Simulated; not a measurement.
Input, command and steps of a relaxation.

```yaml
crystal:
  lattice:
    - [3.3601151779, 0.0, 0.0]
    - [0.0, 3.3601151779, 0.0]
    - [0.0, 0.0, 10.9342206075]
  atoms:
    - { symbol: Zr, position: [0.0, 0.0, 0.3459709653] }
    - { symbol: Zr, position: [0.5, 0.5, 0.1540290347] }
    - { symbol: Zr, position: [0.5, 0.5, 0.8459709653] }
    - { symbol: Zr, position: [0.0, 0.0, 0.6540290347] }
    - { symbol: Cu, position: [0.0, 0.0, 0.0] }
    - { symbol: Cu, position: [0.5, 0.5, 0.5] }
basis:
  ecutwfc: 420
kpoints:
  mp_grid: { grid: [12, 12, 4] }
hamiltonian:
  xc: pbe
scf:
  occupations: { method: gaussian, width: 0.1 }
output:
  forces: true
  stress: true
  eigenvalues: true
relax:
  adjacent_minimum: "off"
  f_tol: 0.008
  max_steps: 40
  cell: { stress_tol: 0.015, fix: [a, b, gamma] }
```

```bash
dft run input.yaml --threads 1 --pin off --max-ram 1331MiB --backend cpu --events-out ev --progress --plain --runs-dir out
```

These are results of DFT PBE, scalar-relativistic, plane waves, PAW, not measurements.

Of 5 frames 4 are shown, positions in Å and forces in eV/Å; the SCF threshold varies from step to step. Steps run on the plane waves of an earlier cell, with a Pulay correction in the pressure. The basis is chosen afresh for the last frame, the zero of the energies, and at times for earlier ones too; energy and pressure step there, also at an unchanged geometry. The mark taken_back stands on steps that the optimiser undid.

```xyz
6
Lattice="3.3601 0.0000 0.0000 0.0000 3.3601 0.0000 0.0000 0.0000 10.9342" Properties=species:S:1:pos:R:3:forces:R:3 pbc="T T T" step=1 free_energy_over_end_meV_per_atom=4.81 pressure_GPa=-5.41
Zr    0.0000    0.0000    3.7829    0.0000    0.0000   -0.0328
Zr    1.6801    1.6801    1.6842    0.0000    0.0000    0.0328
Zr    1.6801    1.6801    9.2500    0.0000    0.0000   -0.0328
Zr    0.0000    0.0000    7.1513    0.0000    0.0000    0.0328
Cu    0.0000    0.0000    0.0000    0.0000    0.0000    0.0000
Cu    1.6801    1.6801    5.4671    0.0000    0.0000    0.0000
6
Lattice="3.3601 0.0000 0.0000 0.0000 3.3601 0.0000 0.0000 0.0000 10.4445" Properties=species:S:1:pos:R:3:forces:R:3 pbc="T T T" step=2 free_energy_over_end_meV_per_atom=7.73 pressure_GPa=-0.89 taken_back
Zr    0.0000    0.0000    3.5855    0.0000    0.0000    0.4301
Zr    1.6801    1.6801    1.6367    0.0000    0.0000   -0.4301
Zr    1.6801    1.6801    8.8078    0.0000    0.0000    0.4301
Zr    0.0000    0.0000    6.8590    0.0000    0.0000   -0.4301
Cu    0.0000    0.0000    0.0000    0.0000    0.0000    0.0000
Cu    1.6801    1.6801    5.2223    0.0000    0.0000    0.0000
6
Lattice="3.3601 0.0000 0.0000 0.0000 3.3601 0.0000 0.0000 0.0000 10.6954" Properties=species:S:1:pos:R:3:forces:R:3 pbc="T T T" step=3 free_energy_over_end_meV_per_atom=-0.03 pressure_GPa=-3.44
Zr    0.0000    0.0000    3.7018    0.0000    0.0000   -0.0211
Zr    1.6801    1.6801    1.6459    0.0000    0.0000    0.0211
Zr    1.6801    1.6801    9.0495    0.0000    0.0000   -0.0211
Zr    0.0000    0.0000    6.9936    0.0000    0.0000    0.0211
Cu    0.0000    0.0000    0.0000    0.0000    0.0000    0.0000
Cu    1.6801    1.6801    5.3477    0.0000    0.0000    0.0000
6
Lattice="3.3601 0.0000 0.0000 0.0000 3.3601 0.0000 0.0000 0.0000 10.6706" Properties=species:S:1:pos:R:3:forces:R:3 pbc="T T T" step=5 free_energy_over_end_meV_per_atom=0.00 pressure_GPa=-3.21
Zr    0.0000    0.0000    3.6917    0.0000    0.0000    0.0021
Zr    1.6801    1.6801    1.6436    0.0000    0.0000   -0.0021
Zr    1.6801    1.6801    9.0271    0.0000    0.0000    0.0021
Zr    0.0000    0.0000    6.9789    0.0000    0.0000   -0.0021
Cu    0.0000    0.0000    0.0000    0.0000    0.0000    0.0000
Cu    1.6801    1.6801    5.3353    0.0000    0.0000    0.0000
```

Run time: the PBE cell relaxation behind this (6 atoms in its input) took 52 s (wall time) on one thread (processor not recorded). The program was a development build.
